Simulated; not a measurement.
# AlAs with Fe replacing Al: which input changes reach the field gradients?

Cell: a supercell of AlAs (zinc blende type, F-43m) built from a structure deposited in the COD, with all atoms left at the host's positions.

Space group F-43m (No. 216); a = 16.9824 Å.

| site | Wyckoff | site symmetry | x | y | z |
| --- | --- | --- | --- | --- | --- |
| Fe | 4a | -43m | 0.0000 | 0.0000 | 0.0000 |
| Al2 | 48h | ..m | 0.1667 | 0.0000 | 0.1667 |
| Al5 | 16e | .3m | 0.3333 | 0.8333 | 0.1667 |
| Al9 | 16e | .3m | 0.6667 | 0.6667 | 0.3333 |
| Al15 | 24f | 2.mm | 0.5000 | 0.6667 | 0.5000 |
| As28 | 16e | .3m | 0.0833 | 0.9167 | 0.0833 |
| As29 | 24g | 2.mm | 0.2500 | 0.9167 | 0.2500 |
| As33 | 48h | ..m | 0.5833 | 0.7500 | 0.4167 |
| As41 | 16e | .3m | 0.4167 | 0.5833 | 0.4167 |
| As54 | 4c | -43m | 0.7500 | 0.2500 | 0.7500 |

One atom of each set is listed; the run and its k-mesh use a cell of 54 atoms with edges of 12.01, 12.01, 12.01 Å.

Reference run. The numbers come from a DFT calculation (PBE, plane waves and PAW, scalar-relativistic, collinear spin, 420 eV cutoff, Γ-centred 2×2×2 k-points, Fermi–Dirac smearing 0.01 eV, cell charge -1). Start moments as typed (μB): 4 on each Fe, none on the rest.

It gives V_zz (10²¹ V/m²) As28 -6.64 (η 0.00), Al2 -0.39 (η 0.30), among others. Each of these runs changes the input as listed (caps on SCF iterations aside):

A. hamiltonian.xc: pbe → revpbe
B. scf.mixing.algorithm: not typed → msr1; scf.mixing.beta: not typed → 0.1

Q: How does each run end, and how far do the gradients move?

A: 

```tsv
run	As28 V_zz (η)	Al2 V_zz (η)	largest change of a gradient tensor, all atoms	note
A	-6.69 (0.00)	-0.39 (0.30)	0.05	converged
B	-6.64 (0.00)	-0.39 (0.30)	0.00	converged
```

Run A moves them most, on As28 (V_zz from -6.64 to -6.69).

On the reference run: The defect repeats with the cell of 54 atoms, so it feels its images: sites between two images don't show the values beside a lone defect, and zeros or small values of η there can come from the images' arrangement. A uniform background compensates the cell's charge. The defect cell has no gap above 0.1 eV on its mesh, so the values can hang on the smearing and the k-mesh. The neighbours have not yet relaxed around the defect (largest force 0.33 eV/Å), so a real crystal will differ.

Cost: 3 timed runs behind this (inputs of 54 atoms) took 2.2 to 3.5 min of wall time each, on 4 threads of Arm Neoverse V1. Launch command: `dft run input.yaml --threads 4 --pin off --max-ram 10240MiB --backend cpu --events-out ev --progress --plain --runs-dir out`. The machines were shared, and the program was a development build.
